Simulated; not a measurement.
Cell and atoms are relaxed with the symmetry kept. Start:

Space group I4mm (No. 107). a = 3.544 Å, b = 3.544 Å, c = 5.581 Å, α = 90.00°, β = 90.00°, γ = 90.00°
```tsv
atom	site	symmetry	x	y	z
Ge	2a	4mm	0.0000	0.0000	0.0000
P	2a	4mm	0.0000	0.0000	0.4270
```

Level of theory: DFT PBE, scalar-relativistic, plane waves, PAW.

Plane waves to 420 eV, a k mesh through Γ of 16×16×16 on the computed 2-atom cell and Gaussian smearing (0.10 eV); no spin polarisation.

Task: What does it relax to?

Result: The volume goes up by 0.74 Å³/atom to 18.26 Å³/atom, and the energy falls by 8.4 meV/atom. Final structure:
```cif
data_structure
_symmetry_space_group_name_H-M 'P 1'
_symmetry_Int_Tables_number 1
_cell_length_a 3.8214
_cell_length_b 3.8214
_cell_length_c 3.8214
_cell_angle_alpha 124.365
_cell_angle_beta 124.365
_cell_angle_gamma 82.593
_cell_volume 36.52
loop_
_atom_site_label
_atom_site_type_symbol
_atom_site_fract_x
_atom_site_fract_y
_atom_site_fract_z
_atom_site_occupancy
Ge1 Ge 0.00360 0.00360 0.00000 1
P1 P 0.42340 0.42340 0.00000 1
```

Timing: a run of the PBE cell relaxation behind this (2 atoms in its input) took 27 s of wall time on 4 threads of Intel Xeon at 2.3 GHz, with a peak memory of 0.62 GiB. The host was shared, and the program was a development build.
